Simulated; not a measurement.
A run of the program is set up as follows.

File input.yaml:

```yaml
crystal:
  lattice:
    - [2.7789296501, 0.0, 0.0]
    - [0.0, 2.7789296501, 0.0]
    - [0.0, 0.0, 3.56]
  atoms:
    - { symbol: Rh, position: [0.497008, 0.512292, 0.500877], spin: 0.6 }
    - { symbol: Mn, position: [-0.010073, 0.003667, 0.000588], spin: 4.0 }
hamiltonian:
  xc: pbe
  pseudopotentials: { kind: paw }
magnetization:
  spin_polarized: true
kpoints:
  mp_grid: { grid: [10, 10, 8] }
scf:
  occupations: { method: fermi_dirac, width: 0.05 }
output:
  forces: true
  stress: true
  eigenvalues: true
  write_density: true
  write_potential: true
  elf: true
  volumetric_format: npy
```

Potentials or basis: built-in PAW.

Run with:

```bash
$ dft run input.yaml --threads 2 --pin off --max-ram 5120MiB --backend cpu --events-out ev --progress --plain --runs-dir out
```

(1) Predict the site moments.

(2) Estimate the pressure.

Answers

(1) Rh +0.07; Mn +3.19 μB.

(2) 0.1 GPa.

Timing: the PBE single point behind this (2 atoms in its input) took 35 s of wall time on 2 threads of Arm Neoverse V2, with a peak memory of 0.71 GiB. The host was shared, so the time is rough. The program was a development build.
